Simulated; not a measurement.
## Ba₄NaBi₃O₁₂ — 209Bi NMR of the central transition

Cell: a Materials Project structure (computed, not necessarily an observed phase).

Space group Im-3m (No. 229); a = 8.6993 Å.

| site | Wyckoff | site symmetry | x | y | z |
| --- | --- | --- | --- | --- | --- |
| Na | 2a | m-3m | 0.0000 | 0.0000 | 0.0000 |
| Ba | 8c | .-3m | 0.2500 | 0.7500 | 0.2500 |
| Bi | 6b | 4/mm.m | 0.0000 | 0.5000 | 0.0000 |
| O9 | 12e | 4m.m | 0.0000 | 0.0000 | 0.7349 |
| O10 | 12d | -4m.2 | 0.5000 | 0.2500 | 0.0000 |

One atom of each set is listed; the run and its k-mesh use a cell of 20 atoms with edges of 7.53, 7.53, 7.53 Å.

Computed with an electronic-structure code: DFT, r2SCAN, plane waves and PAW, scalar-relativistic, 500 eV cutoff, Γ-centred 4×4×4 k-points, Fermi–Dirac smearing 0.02 eV.

209Bi has I = 9/2 and Q = -516.0 mb (Pyykkö 2018); at 21.1 T its Larmor frequency is ν₀ = 146.9 MHz (from the bare nuclear moment; shielding lowers the observed one by a per cent or two). Only the quadrupole interaction is simulated: positions count from each site's isotropic chemical shift, and shift anisotropy, dipolar and J coupling are left out.

Q: Simulate the second-order pattern (static powder, Gaussian broadening 300 kHz) of site Bi (6 O at 2.04–2.17 Å).

A: The calculation gives C_Q = 566 MHz and η = 0.00, so ν_Q = 23.6 MHz and the centre of gravity lies at -20596 ppm (-3026 kHz).

```csv
offset (kHz),height
-11117.4,0
-10660.4,0
-10203.4,66
-9746.4,100
-9289.4,59
-8832.5,48
-8375.5,41
-7918.5,36
-7461.5,34
-7004.5,31
-6547.5,29
-6090.6,28
-5633.6,28
-5176.6,26
-4719.6,26
-4262.6,25
-3805.6,25
-3348.6,24
-2891.7,24
-2434.7,24
-1977.7,23
-1520.7,24
-1063.7,23
-606.7,23
-149.8,23
307.2,18
764.2,19
1221.2,19
1678.2,20
2135.2,21
2592.2,22
3049.1,23
3506.1,26
3963.1,29
4420.1,33
4877.1,42
5334.1,71
5791.0,47
6248.0,0
6705.0,0
```

An axis of threefold or higher order runs through Bi, so V_zz lies along it and η is zero.

With ν_Q/ν₀ up to 0.16, terms beyond second order are no longer negligible.

At this cell the r2SCAN pressure is -5 GPa, so with r2SCAN the cell would shrink if it were relaxed. The entry's cell may itself be off. The largest force is 0.7 eV/Å, so the atoms aren't at the calculated equilibrium and relaxing them would move these values. Spin–orbit coupling is left out, which by the program's warning shifts gradients at and beside heavy atoms such as Bi by some per cent, and by up to a factor of two. Newer work puts Q(²⁰⁹Bi) near −420 mb, which would lower these couplings by about a fifth.

Timing: the run behind this (20 atoms in its input) took 82 s of wall time on one thread of Intel Xeon Platinum 8175M (Skylake/Cascade Lake). The command was `dft run input.yaml --threads 1 --pin off --max-ram 2560MiB --backend cpu --events-out ev --progress --plain --runs-dir out`. The host was shared with other jobs. The program was a development build.
